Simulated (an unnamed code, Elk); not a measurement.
Deep levels in LaS

```yaml
crystal:
  lattice:
    - [0.00000, 2.94160, 2.94160]
    - [2.94160, 0.00000, 2.94160]
    - [2.94160, 2.94160, 0.00000]
  atoms:
    - { symbol: La, position: [0.00000, 0.00000, 0.00000] }
    - { symbol: S, position: [0.50000, 0.50000, 0.50000] }
```

Atom numbers follow the list: La1, S2.

Conventional cell: a = 5.883 Å, b = 5.883 Å, c = 5.883 Å, α = 90.00°, β = 90.00°, γ = 90.00°. La (atom 1) is surrounded by 6 S at 2.94 Å. S (atom 2) has 6 La at 2.94 Å as nearest neighbours.

The cell is the one relaxed in the Materials Project (mp-2350), not relaxed further here; entries there can be hypothetical.

Level of theory: Elk 11.2.3 with local patches, DFT, PBE, all-electron APW+lo, Dirac cores, scalar-relativistic bands.

Sampling and basis: a Γ-centred 10×10×10 k mesh, Fermi–Dirac smearing of 0.0816 eV, R·Kmax = 8 on the mean sphere radius, lmax = 10, no spin polarisation; local orbitals for empty d or f shells were added to the species files; the unnamed code's LAPW agrees with Elk's plain run of this crystal in finding no gap (where the two part, Elk's levels and gaps are left out).

Levels are Kohn–Sham eigenvalues in eV below the Fermi level. Cores are solved by the Dirac equation on point nuclei, without Breit or QED terms; the bands are scalar-relativistic. These are initial-state values: measured binding energies are usually larger (except deep s levels of the heaviest atoms), while splittings and shifts carry over better.

La1 (sphere radius 2.80 bohr, 54.62 e inside): 1s 38713.7, 2s 6154.9, 2p1/2 5804.1, 2p3/2 5391.0, 3s 1311.32, 3p1/2 1163.48, 3p3/2 1082.95, 3d3/2 824.15, 3d5/2 806.92, 4s 259.67, 4p1/2 205.29, 4p3/2 188.18, 4d3/2 99.08, 4d5/2 96.11
S2 (sphere radius 2.20 bohr, 14.60 e inside): 1s 2400.3, 2s 206.46, 2p1/2 152.08, 2p3/2 150.82

Task: What are the spin–orbit splittings of the core shells of La1?

Result: 2p 413.1 eV, 3p 80.5 eV, 3d 17.2 eV, 4p 17.1 eV, 4d 3.0 eV.

Shifts from these values (positive: deeper below the Fermi level) under changes of the run:

| change | La1 1s (eV) | La1 4d5/2 (eV) | S2 1s (eV) | S2 2p3/2 (eV) |
| --- | --- | --- | --- | --- |
| functional PBEsol | ? | -0.16 | -4.15 | -0.16 |
| functional AM05 | -37.75 | -0.17 | ? | -0.19 |

Task: Give the missing entry: row "functional PBEsol", column "La1 1s (eV)".

Result: -18.00.

Task: Give the missing entry: row "functional AM05", column "S2 1s (eV)".

Result: -7.94.

Wall-clock times with 2 atoms in the input: unnamed code, 13 s, on one thread of Arm Neoverse N1 or Arm Neoverse V1 (where recorded). Some hosts were shared, and the unnamed code was a development build.
